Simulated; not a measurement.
Crystal: CdSnAs2.

```xyz
8
Lattice="-3.0730 3.0730 6.0212 3.0730 -3.0730 6.0212 3.0730 3.0730 -6.0212" Properties=species:S:1:pos:R:3 pbc="T T T"
Sn    0.0000    0.0000    6.0212
Sn    3.0730    0.0000    3.0106
Cd    0.0000    3.0730    3.0106
Cd    0.0000    0.0000    0.0000
As   -1.5080    1.5365    7.5265
As    1.5365    1.5650   -1.5053
As    4.5810    1.5365    1.5053
As    1.5365    1.5080    4.5159
```

The cell is a database's computed one.

```yaml
Program: an electronic-structure code
Task: relaxation of cell and atoms
Functional: PBEsol
Dispersion: D4
Potentials_or_basis: built-in PAW
Cutoff: "420 eV (not typed: the program's choice for these potentials)"
k_mesh: 6 × 6 × 6
Occupations: fermi-dirac, width 0.05 eV
Spin: no spin polarisation
```

At the start: volume 28.43 Å³/atom.

**Question.** How do energy, volume and symmetry change on relaxing?

**Answer.** It ends after 5 steps and the volume is 27.39 Å³/atom (-3.7 %); space group I-42d (No. 122, to 0.05 Å).

The path:
| step | energy change (eV) | largest force (eV/Å) | volume (Å³) |
| --- | --- | --- | --- |
| 1 | 0.0000 | 0.1538 | 227.45 |
| 2 | -0.0443 | 0.0936 | 214.75 |
| 3 | -0.0614 | 0.0111 | 219.40 |
| 4 | -0.0616 | 0.0003 | 219.09 |
| 5 | -0.0599 | 0.0004 | 219.09 |

Final structure:
```
Sn Cd As
1.0
    -3.03153    3.03153    5.95990
     3.03153   -3.03153    5.95990
     3.03153    3.03153   -5.95990
Sn Cd As
2 2 4
Direct
  0.50000 0.50000 0.00000
  0.25000 0.75000 0.50000
  0.75000 0.25000 0.50000
  0.00000 0.00000 0.00000
  0.87500 0.37567 0.00067
  0.12567 0.12500 0.50067
  0.37500 0.87433 0.99933
  0.62433 0.62500 0.49933
```

Caveat: the plane-wave basis is chosen anew once the cell has moved, so the energies of steps on either side of that aren't comparable; the PAW data sets come from PBE, with cores solved anew for the run's functional, which leaves a small shift of forces and pressure.

Cost: the PBEsol+D4 cell relaxation behind this (8 atoms in its input) took 70 s on 4 threads of Arm Neoverse V2, with a peak memory of 0.95 GiB. The command was `dft run input.yaml --threads 4 --pin off --max-ram 11264MiB --backend cpu --events-out ev --progress --plain --runs-dir out`. The host was shared with other jobs. The program was a development build.
